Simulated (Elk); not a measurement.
# In in Elk: single point with PBE

Aim: the single point of In with PBE.

Everything below comes from runs of Elk 11.2.3 (patched build). Logs are shortened: lines on timing, memory, paths and dates and some standing lists are left out, and cuts for length are marked.

## (1) The cell of the first run

The cell holds a slab with vacuum, 4 atoms: a = 3.339 Å, b = 3.339 Å, c = 23.207 Å, α = 90.00°, β = 90.00°, γ = 120.00°.

## (2) Single point, PBE (the (0 0 1) slab of In, cut from the database cell, not relaxed)

Input file elk.in:

```
tasks
  0
  33
  43
  53

xctype
  20

rgkmax
  8.0

gmaxvr
  14.0

lmaxapw
  9

lmaxo
  8

nrmtscf
  1.5

nempty
  8

epspot
  1e-06

epsengy
  1e-05

maxscl
  120

stype
  3

swidth
  0.001837466

tforce
  .true.

plot3d
  0 0 0
  1 0 0
  0 1 0
  0 0 1
  12 12 83

tshift
  .false.

sppath
  './'

avec
  6.31031262187 0.00000000000 0.00000000000
  -3.15515631100 5.46489103640 0.00000000000
  0.00000000000 0.00000000000 43.85574958982

atoms
  1
  'In.in'
  4
  0.6666666667 0.3333333333 0.3231719003   0.000 0.000 0.000
  0.3333333333 0.6666666667 0.4413060572   0.000 0.000 0.000
  0.6666666667 0.3333333333 0.5586939428   0.000 0.000 0.000
  0.3333333333 0.6666666667 0.6768280997   0.000 0.000 0.000

ngridk
  9 9 1
```

Input file In.in:

```
 'In'                                       : spsymb
 'indium'                                   : spname
  -49.0000                                  : spzn
   209300.4102                              : spmass
  0.285714E-06    2.6000    54.7600    600    : rminsp, rmt, rmaxsp, nrmt
  16                                        : nstsp
   1   0   1   2.00000  T                   : nsp, lsp, ksp, occsp, spcore
   2   0   1   2.00000  T
   2   1   1   2.00000  T
   2   1   2   4.00000  T
   3   0   1   2.00000  T
   3   1   1   2.00000  T
   3   1   2   4.00000  T
   3   2   2   4.00000  T
   3   2   3   6.00000  T
   4   0   1   2.00000  T
   4   1   1   2.00000  F
   4   1   2   4.00000  F
   4   2   2   4.00000  F
   4   2   3   6.00000  F
   5   0   1   2.00000  F
   5   1   1   1.00000  F
   1                                        : apword
    0.1500   0  F                           : apwe0, apwdm, apwve
   0                                        : nlx
   5                                        : nlorb
   0   2                                    : lorbl, lorbord
    0.1500   0  F                           : lorbe0, lorbdm, lorbve
    0.1500   1  F
   1   2                                    : lorbl, lorbord
    0.1500   0  F                           : lorbe0, lorbdm, lorbve
    0.1500   1  F
   2   2                                    : lorbl, lorbord
    0.1500   0  F                           : lorbe0, lorbdm, lorbve
    0.1500   1  F
   1   2                                    : lorbl, lorbord
    0.1500   0  F                           : lorbe0, lorbdm, lorbve
   -2.7840   0  T
   2   2                                    : lorbl, lorbord
    0.1500   0  F                           : lorbe0, lorbdm, lorbve
   -0.6687   0  T
```

Potentials or basis: APW+lo.

Run with:

```bash
OMP_NUM_THREADS=8 elk
```

INFO.OUT:

```text
┌─────────────────────────┐
│ Elk code version 11.2.3 │
└─────────────────────────┘

All units are atomic (Hartree, Bohr, etc.)

┌─────────────────────────────────────────────────┐
│ Ground-state run starting from atomic densities │
└─────────────────────────────────────────────────┘

Lattice vectors :
   6.310312622       0.000000000       0.000000000
  -3.155156311       5.464891036       0.000000000
   0.000000000       0.000000000       43.85574959

Reciprocal lattice vectors :
  0.9957011140      0.5748683062      -0.000000000
   0.000000000       1.149736612       0.000000000
   0.000000000      -0.000000000      0.1432693630

Unit cell volume      :    1512.373019
Brillouin zone volume :   0.1640139108

Muffin-tin inner radius fraction :   0.1000000000E-01

Nuclei treated as point charges

Species : 1 (In)
 parameters loaded from : In.in
 name : indium
 nuclear charge    :   -49.00000000
 electronic charge :    49.00000000
 atomic mass :    209300.4102
 muffin-tin radius :    2.600000000
 number of radial points in muffin-tin :    897
 inner part over the whole radius :   0.9845637000E-02
 number on inner part of muffin-tin    :    645
 approximate nuclear radius :   0.8768807633E-04
 number of mesh points to nuclear radius :    335
 atomic positions (lattice), magnetic fields (Cartesian) :
  1 :  -0.33333333  0.33333333  0.32317190    0.00000000  0.00000000  0.00000000
  2 :   0.33333333 -0.33333333  0.44130606    0.00000000  0.00000000  0.00000000
  3 :  -0.33333333  0.33333333 -0.44130606    0.00000000  0.00000000  0.00000000
  4 :   0.33333333 -0.33333333 -0.32317190    0.00000000  0.00000000  0.00000000

Total number of atoms per unit cell :    4
Total muffin-tin volume :    294.4887066
 ratio of muffin-tin to unit cell volume :   0.1947196246

Spin treatment :
 spin-unpolarised

Number of Bravais lattice symmetries :   24
Number of crystal symmetries         :   12
Crystal has inversion symmetry
Real symmetric eigensolver will be used

k-point grid :      9     9     1
k-point offset :    0.000000000       0.000000000       0.000000000
k-point set is reduced with full crystal symmetry group
Total number of k-points :       12

Muffin-tin radius times maximum |G+k| :    8.000000000
 using average radius
Maximum |G+k| for APW functions       :    3.076923077
Maximum (1/2)|G+k|²                   :    4.733727811
Maximum |G| for potential and density :    14.00000000
Constant for pseudocharge density :    9
 order of it for each species :   16
 order of it for pair densities of each species (exact exchange by exxq0 0: 18) :   13
Radial integration step length :    1

G-vector grid sizes :     30    30   196
[... 112 lines left out ...]
Charges :
 core                        :    120.0000000
 valence                     :    76.00000000
 interstitial                :    6.981570104
 muffin-tins (core leakage)
  species : 1 (In)
   atom 1                    :    47.20377515     (  0.1296379369E-03)
   atom 2                    :    47.30543980     (  0.1306850477E-03)
   atom 3                    :    47.30543980     (  0.1306850477E-03)
   atom 4                    :    47.20377515     (  0.1296379369E-03)
 total in muffin-tins        :    189.0184299
 total calculated charge     :    195.9994501
 total charge                :    196.0000000
 error                       :   0.5498767827E-03

RMS change in Kohn-Sham potential (target) :   0.1115908773     (  0.1000000000E-05)
Absolute change in total energy (target)   :   0.2112830933     (  0.1000000000E-04)

[... 16 loops left out; their totals and residuals stand in TOTENERGY.OUT and RMSDVS.OUT ...]

┌──────────────────┐
│ Loop number : 19 │
└──────────────────┘

Energies :
 Fermi                       :     0.29974184580273E-01
 sum of occupied eigenvalues :     -14206.205092456
 electron kinetic            :      24722.998603660
 core electron kinetic       :      23881.967182600
 Coulomb                     :     -47615.963037290
 Coulomb potential           :     -38094.013432697
 nuclear-nuclear             :      5085.9493768689
 electron-nuclear            :     -67335.406358783
 Madelung                    :     -28568.956320941
 xc potential                :     -835.19026341843
 exchange                    :     -629.53080539978
 correlation                 :     -10.524702011464
 electron entropic           :    -0.58775829660248E-03
 total energy                :     -23533.020528799
[... 9 lines left out ...]
Charges :
 core                        :    120.0000000
 valence                     :    76.00000000
 interstitial                :    6.861291425
 muffin-tins (core leakage)
  species : 1 (In)
   atom 1                    :    47.26602675     (  0.1267476054E-03)
   atom 2                    :    47.30332754     (  0.1270180785E-03)
   atom 3                    :    47.30332754     (  0.1270180785E-03)
   atom 4                    :    47.26602675     (  0.1267476054E-03)
 total in muffin-tins        :    189.1387086
 total calculated charge     :    195.9994696
 total charge                :    196.0000000
 error                       :   0.5303562087E-03

RMS change in Kohn-Sham potential (target) :   0.1673954178E-07 (  0.1000000000E-05)
Absolute change in total energy (target)   :   0.5498968676E-05 (  0.1000000000E-04)

Convergence targets achieved

┌──────────────────┐
│ Loop number : 20 │
└──────────────────┘

Energies :
 Fermi                       :     0.29974184375315E-01
 sum of occupied eigenvalues :     -14206.205092633
 electron kinetic            :      24722.998603554
 core electron kinetic       :      23881.967182505
 Coulomb                     :     -47615.963037628
 Coulomb potential           :     -38094.013435236
 nuclear-nuclear             :      5085.9493768689
 electron-nuclear            :     -67335.406356913
 Madelung                    :     -28568.956320010
 xc potential                :     -835.19026095167
 exchange                    :     -629.53080540335
 correlation                 :     -10.524702011143
 electron entropic           :    -0.58775831640336E-03
 total energy                :     -23533.020529247
[... 9 lines left out ...]
Charges :
 core                        :    120.0000000
 valence                     :    76.00000000
 interstitial                :    6.861291440
 muffin-tins (core leakage)
  species : 1 (In)
   atom 1                    :    47.26602675     (  0.1267476063E-03)
   atom 2                    :    47.30332753     (  0.1270180794E-03)
   atom 3                    :    47.30332753     (  0.1270180794E-03)
   atom 4                    :    47.26602675     (  0.1267476063E-03)
 total in muffin-tins        :    189.1387086
 total calculated charge     :    195.9994696
 total charge                :    196.0000000
 error                       :   0.5303562128E-03

┌──────────────────────────────┐
│ Self-consistent loop stopped │
└──────────────────────────────┘

Warning : core states of species 1 leak from the muffin-tin :   0.1270180794E-03

Wrote STATE.OUT

Warning : forces can be off the total's slope at a low rgkmax or by a GGA

Forces :
 species :    1 (In)
  atom :    1
   Hellmann-Feynman          :    -0.00000000    0.00000000   -0.08082394
   IBS                       :     0.00000000   -0.00000000    0.07920879
   total force               :    -0.00000000    0.00000000   -0.00161514
   total magnitude           :     0.00161514
  atom :    2
   Hellmann-Feynman          :     0.00000000    0.00000000   -0.04991794
   IBS                       :    -0.00000000    0.00000000    0.05184356
   total force               :    -0.00000000    0.00000000    0.00192562
   total magnitude           :     0.00192562
  atom :    3
   Hellmann-Feynman          :    -0.00000000    0.00000000    0.04991794
   IBS                       :     0.00000000   -0.00000000   -0.05184356
   total force               :    -0.00000000   -0.00000000   -0.00192562
   total magnitude           :     0.00192562
  atom :    4
   Hellmann-Feynman          :     0.00000000   -0.00000000    0.08082394
   IBS                       :    -0.00000000    0.00000000   -0.07920879
   total force               :     0.00000000   -0.00000000    0.00161514
   total magnitude           :     0.00161514
```

stdout:

```text
┌─────────────────────────────────┐
│ Elk code version 11.2.3 started │
└─────────────────────────────────┘

Info(readinput): the functional depends on the density's gradient
 twice the muffin-tin radial points are taken where nrmtscf is not given

┌──────────────────┐
│ Current task : 0 │
└──────────────────┘

┌───────────────────┐
│ Current task : 33 │
└───────────────────┘

Info(rhoplot): 3D density plot written to RHO3D.OUT

┌───────────────────┐
│ Current task : 43 │
└───────────────────┘

Info(potplot):
 3D Coulomb potential plot written to VCL3D.OUT
 3D exchange-correlation potential plot written to VXC3D.OUT

┌───────────────────┐
│ Current task : 53 │
└───────────────────┘

Info(elfplot): 3D ELF plot written to ELF3D.OUT

┌──────────────────┐
│ Elk code stopped │
└──────────────────┘
```

EQATOMS.OUT:

```text
Species :    1 (In)
 atom    1 is equivalent to atom(s)
   1   4
 atom    2 is equivalent to atom(s)
   2   3
 atom    3 is equivalent to atom(s)
   2   3
 atom    4 is equivalent to atom(s)
   1   4
```

It took 37 s on 8 threads of Arm Neoverse V2, shared host; peak memory 0.63 GiB.

What came out:

- Free energy: -640366.1112 eV
- Largest force: 0.099 eV/Å
- Band gap on the k mesh: none (metal or under the smearing width)
- Work function: 3.73 eV
- Density of states at the Fermi level: 1.97 states/eV per cell

Forces on the atoms (eV/Å):
```
In   0.000  0.000 -0.083
In   0.000  0.000  0.099
In   0.000  0.000 -0.099
In   0.000  0.000  0.083
```

Caveat: levels beside a vacuum are less certain in this program; with lmaxo under 10 this program's forces and energies of distorted or low-symmetry cells aren't converged; forces at this basis size can be off by some per cent; some core charge leaks from the spheres.
